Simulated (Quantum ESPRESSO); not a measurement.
# AgCl (Chlorargyrite) (Fm-3m) in Quantum ESPRESSO: reference runs, part 2 of 2

Quantum ESPRESSO 7.5. The steps go on from the part before.

**7. Single point, PBE, 20.46 Å³/atom**

pw.in reads:

```
&CONTROL
  calculation = 'scf'
  prefix = 'pwscf'
  outdir = './tmp'
  pseudo_dir = './pseudo'
  tprnfor = .true.
  tstress = .true.
  disk_io = 'nowf'
/
&SYSTEM
  ibrav = 0
  nat = 2
  ntyp = 2
  ecutwfc = 60
  ecutrho = 440
  nbnd = 20
  occupations = 'smearing'
  smearing = 'fd'
  degauss = 0.00367493
/
&ELECTRONS
  conv_thr = 4d-10
  electron_maxstep = 120
  mixing_beta = 0.5
/
ATOMIC_SPECIES
Ag   107.8682 Ag_ONCV_PBE-1.0.oncvpsp.upf
Cl    35.4500 cl_pbe_v1.4.uspp.F.UPF
CELL_PARAMETERS angstrom
   0.0000000000    2.7350000000    2.7350000000
   2.7350000000    0.0000000000    2.7350000000
   2.7350000000    2.7350000000    0.0000000000
ATOMIC_POSITIONS crystal
Ag     0.0000000000    0.0000000000    0.0000000000
Cl     0.5000000000    0.5000000000    0.5000000000
K_POINTS automatic
8 8 8 0 0 0
```

Launch:

```
OMP_NUM_THREADS=1 pw.x -in pw.in > pw.out
```

Run time: 24 s. Hardware: 1 thread of Arm Neoverse V2, shared host; peak memory 0.2 GiB.

The run converged. Its results:

- Free energy: -4363.0979 eV
- Pressure: 3.9 GPa
- Band gap on the k mesh: 0.97 eV, indirect (least direct gap 3.37 eV)

**8. Single point, PBE, 20.87 Å³/atom**

pw.in, as its differences from that of step 7:

```diff
@@ -29,5 +29,5 @@
 CELL_PARAMETERS angstrom
-   0.0000000000    2.7350000000    2.7350000000
-   2.7350000000    0.0000000000    2.7350000000
-   2.7350000000    2.7350000000    0.0000000000
+   0.0000000000    2.7531131106    2.7531131106
+   2.7531131106    0.0000000000    2.7531131106
+   2.7531131106    2.7531131106    0.0000000000
 ATOMIC_POSITIONS crystal
```

Launch:

```
OMP_NUM_THREADS=1 pw.x -in pw.in > pw.out
```

Run time: 24 s. Hardware: 1 thread of Arm Neoverse V2, shared host; peak memory 0.2 GiB.

It converged, with:

- Free energy: -4363.1146 eV
- Pressure: 2.7 GPa
- Band gap on the k mesh: 0.97 eV, indirect (least direct gap 3.30 eV)

**9. Single point, PBE, 21.28 Å³/atom**

pw.in, as its differences from that of step 8:

```diff
@@ -29,5 +29,5 @@
 CELL_PARAMETERS angstrom
-   0.0000000000    2.7531131106    2.7531131106
-   2.7531131106    0.0000000000    2.7531131106
-   2.7531131106    2.7531131106    0.0000000000
+   0.0000000000    2.7709909694    2.7709909694
+   2.7709909694    0.0000000000    2.7709909694
+   2.7709909694    2.7709909694    0.0000000000
 ATOMIC_POSITIONS crystal
```

Potentials or basis: SSSP 1.3 efficiency PBE.

Launch:

```
OMP_NUM_THREADS=1 pw.x -in pw.in > pw.out
```

Run time: 24 s. Hardware: 1 thread of Arm Neoverse V2, shared host; peak memory 0.2 GiB.

It converged, with:

```yaml
Free_energy: -4363.1258 eV
Pressure: 1.7 GPa
Band_gap_on_the_k_mesh: 0.97 eV, indirect (least direct gap 3.23 eV)
```

**10. Single point, PBE, 21.69 Å³/atom**

pw.in, as its differences from that of step 9:

```diff
@@ -29,5 +29,5 @@
 CELL_PARAMETERS angstrom
-   0.0000000000    2.7709909694    2.7709909694
-   2.7709909694    0.0000000000    2.7709909694
-   2.7709909694    2.7709909694    0.0000000000
+   0.0000000000    2.7886410693    2.7886410693
+   2.7886410693    0.0000000000    2.7886410693
+   2.7886410693    2.7886410693    0.0000000000
 ATOMIC_POSITIONS crystal
```

Potentials or basis: SSSP 1.3 efficiency PBE.

Launch:

```
OMP_NUM_THREADS=1 pw.x -in pw.in > pw.out
```

pw.out:

```text
This program is part of the open-source Quantum ESPRESSO suite
     for quantum simulation of materials; please cite
[... 9 lines left out ...]
     --------------------
     sticks:   dense  smooth     PW     G-vecs:    dense   smooth      PW
     Sum        1675     925    283                45671    18421    3071

     Using Slab Decomposition

     bravais-lattice index     =            0
     lattice parameter (alat)  =       7.4526  a.u.
     unit-cell volume          =     292.6877 (a.u.)^3
     number of atoms/cell      =            2
     number of atomic types    =            2
     number of electrons       =        26.00
     number of Kohn-Sham states=           20
     kinetic-energy cutoff     =      60.0000  Ry
     charge density cutoff     =     440.0000  Ry
     scf convergence threshold =      4.0E-10
     mixing beta               =       0.5000
     number of iterations used =            8  plain     mixing
     Exchange-correlation=  SLA  PW   PBX  PBC
                           (   1   4   3   4   0   0   0)

     celldm(1)=   7.452577  celldm(2)=   0.000000  celldm(3)=   0.000000
     celldm(4)=   0.000000  celldm(5)=   0.000000  celldm(6)=   0.000000

     crystal axes: (cart. coord. in units of alat)
               a(1) = (   0.000000   0.707107   0.707107 )
               a(2) = (   0.707107   0.000000   0.707107 )
               a(3) = (   0.707107   0.707107   0.000000 )

     reciprocal axes: (cart. coord. in units 2 pi/alat)
               b(1) = ( -0.707107  0.707107  0.707107 )
               b(2) = (  0.707107 -0.707107  0.707107 )
               b(3) = (  0.707107  0.707107 -0.707107 )

     PseudoPot. # 1 for Ag read from file:
     Ag_ONCV_PBE-1.0.oncvpsp.upf
     Pseudo is Norm-conserving, Zval = 19.0
     Generated using ONCVPSP code by D. R. Hamann
     Using radial grid of 1398 points,  6 beta functions with:
                l(1) =   0
                l(2) =   0
                l(3) =   1
                l(4) =   1
                l(5) =   2
                l(6) =   2

     PseudoPot. # 2 for Cl read from file:
     cl_pbe_v1.4.uspp.F.UPF
     Pseudo is Ultrasoft + core correction, Zval =  7.0
     Generated by new atomic code, or converted to UPF format
     Using radial grid of  909 points,  6 beta functions with:
                l(1) =   0
                l(2) =   0
                l(3) =   1
                l(4) =   1
                l(5) =   2
                l(6) =   2
     Q(r) pseudized with  8 coefficients,  rinner =    1.300   1.300   1.300
                                                       1.300   1.300

     atomic species   valence    mass     pseudopotential
     Ag               19.00   107.86820     Ag( 1.00)
     Cl                7.00    35.45000     Cl( 1.00)

     48 Sym. Ops., with inversion, found

   Cartesian axes

     site n.     atom                  positions (alat units)
         1        Ag     tau(   1) = (   0.0000000   0.0000000   0.0000000  )
         2        Cl     tau(   2) = (   0.7071068   0.7071068   0.7071068  )

     number of k points=    29  Fermi-Dirac smearing, width (Ry)=  0.0037
                       cart. coord. in units 2pi/alat
        k(    1) = (   0.0000000   0.0000000   0.0000000), wk =   0.0039062
        k(    2) = (   0.0883883   0.0883883  -0.0883883), wk =   0.0312500
        k(    3) = (   0.1767767   0.1767767  -0.1767767), wk =   0.0312500
        k(    4) = (   0.2651650   0.2651650  -0.2651650), wk =   0.0312500
        k(    5) = (  -0.3535534  -0.3535534   0.3535534), wk =   0.0156250
        k(    6) = (   0.1767767   0.0000000   0.0000000), wk =   0.0234375
[... 21 lines left out ...]
        k(   28) = (  -0.7071068   0.1767767  -0.0000000), wk =   0.0468750
        k(   29) = (  -0.7071068   0.3535534   0.0000000), wk =   0.0234375

     Dense  grid:    45671 G-vectors     FFT dimensions: (  50,  50,  50)

     Smooth grid:    18421 G-vectors     FFT dimensions: (  40,  40,  40)

     Initial potential from superposition of free atoms

     starting charge      25.9997, renormalised to      26.0000

     negative rho (up, down):  1.491E-02 0.000E+00
     Starting wfcs are   14 randomized atomic wfcs +    6 random wfcs

     Self-consistent Calculation

     iteration #  1     ecut=    60.00 Ry     beta= 0.50
     Davidson diagonalization with overlap
     ethr =  1.00E-02,  avg # of iterations =  6.1

     Threshold (ethr) on eigenvalues was too large:
     Diagonalizing with lowered threshold

     Davidson diagonalization with overlap
     ethr =  5.00E-04,  avg # of iterations =  1.7

     negative rho (up, down):  1.487E-02 0.000E+00
[... 67 lines left out ...]
     iteration #  9     ecut=    60.00 Ry     beta= 0.50
     Davidson diagonalization with overlap
     ethr =  2.19E-11,  avg # of iterations =  2.0

     negative rho (up, down):  1.457E-02 0.000E+00

     End of self-consistent calculation

          k = 0.0000 0.0000 0.0000 (  2277 PWs)   bands (ev):

   -81.7862 -45.2708 -45.2708 -45.2708  -6.9477   5.6447   5.6447   5.6447
     5.6859   5.6859   5.8392   5.8392   5.8392   9.0139  18.7858  18.7858
    18.7858  20.5500  21.3362  21.3363

          k = 0.0884 0.0884-0.0884 (  2298 PWs)   bands (ev):
[... 19 lines left out ...]
   -81.7861 -45.2734 -45.2713 -45.2713  -6.5281   2.9875   4.0158   4.0158
     5.9896   5.9896   6.3020   8.0371   8.0371  12.3792  14.5420  15.7461
    15.7461  21.5090  21.5090  21.6072

          k = 0.1768 0.0000 0.0000 (  2285 PWs)   bands (ev):

   -81.7862 -45.2712 -45.2710 -45.2710  -6.8734   4.5303   5.3334   5.3334
     5.5997   5.7117   6.1482   6.1482   6.5442   9.9892  17.8272  17.9381
    18.3467  18.3467  21.6764  22.1063

          k = 0.2652 0.0884-0.0884 (  2282 PWs)   bands (ev):
[... 25 lines left out ...]
   -81.7862 -45.2725 -45.2714 -45.2711  -6.6643   3.6405   4.2168   4.5763
     5.8254   5.9099   6.2009   6.8267   7.8142  11.8441  15.2203  16.3531
    16.6951  19.6782  21.5140  21.8181

          k = 0.0000-0.1768 0.1768 (  2285 PWs)   bands (ev):

   -81.7862 -45.2717 -45.2712 -45.2709  -6.8062   4.3059   4.5741   5.0609
     5.7223   5.8113   6.2390   6.2536   7.2565  10.6027  16.8886  16.9443
    17.9205  19.0553  20.7791  21.8258

          k = 0.3536 0.0000 0.0000 (  2293 PWs)   bands (ev):

   -81.7862 -45.2721 -45.2714 -45.2714  -6.7070   3.7326   5.1077   5.1077
     5.4917   5.7743   6.3161   6.3161   6.7352  11.4815  15.4831  16.8257
    18.2031  18.2031  22.1095  23.8583

          k = 0.4419 0.0884-0.0884 (  2301 PWs)   bands (ev):
[... 13 lines left out ...]
   -81.7861 -45.2729 -45.2722 -45.2715  -6.5023   3.4647   4.1325   4.1500
     5.9263   5.9870   6.2555   6.7418   7.6684  12.8380  14.1049  16.0233
    16.7540  20.7376  20.8773  23.3591

          k = 0.0000-0.3536 0.3536 (  2305 PWs)   bands (ev):

   -81.7861 -45.2727 -45.2720 -45.2713  -6.5627   3.4266   4.0862   4.4427
     5.8954   5.9807   6.3881   6.4361   7.9671  13.0043  14.0969  15.8498
    16.4951  19.9532  22.0301  23.7479

          k = 0.5303-0.0000 0.0000 (  2297 PWs)   bands (ev):

   -81.7861 -45.2729 -45.2717 -45.2717  -6.5637   3.6717   5.0816   5.0816
     5.3848   5.8376   6.2153   6.2153   6.5101  11.0123  15.9537  16.2459
    18.8672  18.8672  22.7460  23.6197

          k =-0.0884-0.6187 0.6187 (  2299 PWs)   bands (ev):

   -81.7861 -45.2731 -45.2720 -45.2718  -6.5152   3.8346   4.6361   4.7829
     5.5716   6.0634   6.1543   6.3575   6.4281  10.9738  15.8908  16.3516
    18.7496  19.3830  22.5388  23.0491

          k = 0.0000-0.5303 0.5303 (  2303 PWs)   bands (ev):

   -81.7861 -45.2728 -45.2724 -45.2717  -6.4898   3.9843   4.0332   4.3860
     5.7748   6.0463   6.2195   6.4110   7.0245  11.7086  15.3278  16.1912
    17.8253  19.6377  21.5301  23.5428

          k =-0.7071 0.0000 0.0000 (  2272 PWs)   bands (ev):

   -81.7861 -45.2732 -45.2719 -45.2719  -6.5125   3.8938   5.1246   5.1246
     5.3408   5.8640   6.1019   6.1019   6.1796  10.5054  16.0600  16.6825
    19.5384  19.5384  22.7695  23.1419

          k = 0.3536 0.1768 0.0000 (  2305 PWs)   bands (ev):

   -81.7862 -45.2723 -45.2715 -45.2712  -6.6591   3.6442   4.4171   4.7871
     5.7354   5.9258   6.3538   6.3557   7.4890  11.9051  15.0793  16.2393
    17.4338  19.0781  21.8932  23.3403

          k =-0.2652-0.4419 0.6187 (  2301 PWs)   bands (ev):
[... 19 lines left out ...]
   -81.7861 -45.2728 -45.2723 -45.2717  -6.4920   3.8234   4.1259   4.3463
     5.8648   6.0374   6.1860   6.4629   7.0356  12.0786  15.1877  16.0818
    17.0812  20.3776  21.7716  23.0047

          k = 0.0000-0.3536 0.5303 (  2298 PWs)   bands (ev):

   -81.7861 -45.2727 -45.2724 -45.2716  -6.4973   3.6304   4.1445   4.2597
     5.9571   5.9725   6.2746   6.4092   7.4031  12.6529  14.5813  15.8853
    16.8869  20.6531  21.0877  23.7242

          k =-0.7071 0.1768-0.0000 (  2288 PWs)   bands (ev):

   -81.7861 -45.2730 -45.2721 -45.2719  -6.4964   3.9666   4.3962   4.6452
     5.7870   6.0865   6.1021   6.1283   6.6040  11.2039  15.9058  16.3985
    17.7843  20.2043  22.3997  22.7566

          k =-0.7071 0.3536 0.0000 (  2268 PWs)   bands (ev):

   -81.7861 -45.2726 -45.2726 -45.2719  -6.4801   3.9861   4.2099   4.2099
     6.0870   6.0870   6.1000   6.1022   6.8955  12.2637  15.9547  15.9547
    16.0757  21.4547  21.4547  22.7438

     the Fermi energy is     8.6042 ev

!    total energy              =    -320.68428248 Ry
     estimated scf accuracy    <          2.3E-11 Ry
     smearing contrib. (-TS)   =      -0.00000009 Ry
     internal energy E=F+TS    =    -320.68428239 Ry

     The total energy is F=E-TS. E is the sum of the following terms:
     one-electron contribution =    -173.30281136 Ry
     hartree contribution      =      95.08156561 Ry
     xc contribution           =     -36.60364712 Ry
     ewald contribution        =    -205.85938952 Ry

     convergence has been achieved in   9 iterations

     negative rho (up, down):  1.457E-02 0.000E+00

     Forces acting on atoms (cartesian axes, Ry/au):

     atom    1 type  1   force =     0.00000000    0.00000000    0.00000000
     atom    2 type  2   force =     0.00000000    0.00000000   -0.00000000

     Total force =     0.000000     Total SCF correction =     0.000000

     Computing stress (Cartesian axis) and pressure

     negative rho (up, down):  1.457E-02 0.000E+00
          total   stress  (Ry/bohr**3)                   (kbar)     P=        7.47
   0.00005076   0.00000000   0.00000000            7.47        0.00        0.00
   0.00000000   0.00005076   0.00000000            0.00        7.47        0.00
   0.00000000   0.00000000   0.00005076            0.00        0.00        7.47

=------------------------------------------------------------------------------=
   JOB DONE.
=------------------------------------------------------------------------------=
```

It took 24 s on 1 thread of Arm Neoverse V2, shared host; peak memory 0.21 GiB.

What came out:

```yaml
Free_energy: -4363.1319 eV
Pressure: 0.7 GPa
Band_gap_on_the_k_mesh: 0.98 eV, indirect (least direct gap 3.17 eV)
```

**11. Equation of state, PBE**

Potentials or basis: SSSP 1.3 efficiency PBE.

No new run: the results of the series are fitted here.

Results:

```
Equilibrium volume : 22.06 Å³/atom (rough: see the caveat)
Bulk modulus       : 42 GPa (rough)
```

Energy against volume, from the lowest point:
| volume (Å³/atom) | energy (meV/atom) |
| --- | --- |
| 19.231 | 62.58 |
| 19.640 | 43.56 |
| 20.049 | 28.52 |
| 20.458 | 17.01 |
| 20.868 | 8.64 |
| 21.277 | 3.08 |
| 21.686 | 0.00 |

Caveat: the minimum lies near or beyond the end of the volumes run.

**12. The runs side by side**

```csv
task,cell,gap on the mesh (eV),pressure (GPa)
single point,as given,0.97,3.9
single point,"atoms moved at random, drawn with an rms of 0.05 Å",0.96,3.9
equation of state,as given,-,-
```

Alike in all rows: level PBE; potentials or basis SSSP 1.3 efficiency PBE; no spin polarisation; k mesh 8 × 8 × 8; cutoff (eV) 816; smearing fermi-dirac 0.05 eV.

Caveats: the minimum lies near or beyond the end of the volumes run (some runs).

Total energies depend on the potentials used, so only differences within one code and one set of settings carry meaning.

**13. How close it comes**

Step 2. Against the measured gap of AgCl, 3.249 eV (indirect; a printed reference work, data compilation), the calculated 0.97 eV is off by -2.28 eV. So large a miss can be the level of theory's own, or it may mean another phase, state or a wrong row. Spin-orbit coupling on Ag is left out. The value is that of PBE on a finite k mesh, which can miss the band edges, without temperature or zero-point motion. Semilocal functionals fall short of measured gaps as a rule.
